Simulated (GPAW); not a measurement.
The system is Ti2O.

```
Ti O
1.0
     2.91940    0.00000    0.00000
    -1.45970    2.52827    0.00000
     0.00000    0.00000    4.71300
Ti O
2 1
Cartesian
  0.0000 1.6855 3.3993
  1.4597 0.8428 1.3137
  0.0000 0.0000 0.0000
```

Base run:

* Program: GPAW 26.7.0
* Functional: PBE
* Potentials or basis: GPAW PAW data sets (gpaw-data 1.2.1)
* Cutoff: 800 eV
* Basis: pw
* k mesh: 10 × 10 × 6
* Occupations: fermi-dirac, width 0.05 eV
* Spin: no spin polarisation

Its results: pressure 12.5 GPa; largest force 1.058 eV/Å.

Task: The run is repeated on the same cell with these changes: functional from PBE to PBEsol; potentials or basis from GPAW PAW data sets (gpaw-data 1.2.1) to PAW data sets generated in the run's folder for this functional. What comes out?

Result: Pressure 5.3 GPa; largest force 1.273 eV/Å.

Caveats: forces of over 1 eV/Å show positions far from the minimum, so gaps and moduli don't describe the material at rest.

Wall time of the runs with 3 atoms in the input: PBE band structure, 1.8 min; PBEsol band structure, 1.8 min. They ran on one thread of Arm Neoverse V2. This isn't a like-for-like benchmark. The hosts were shared, so the times are rough.
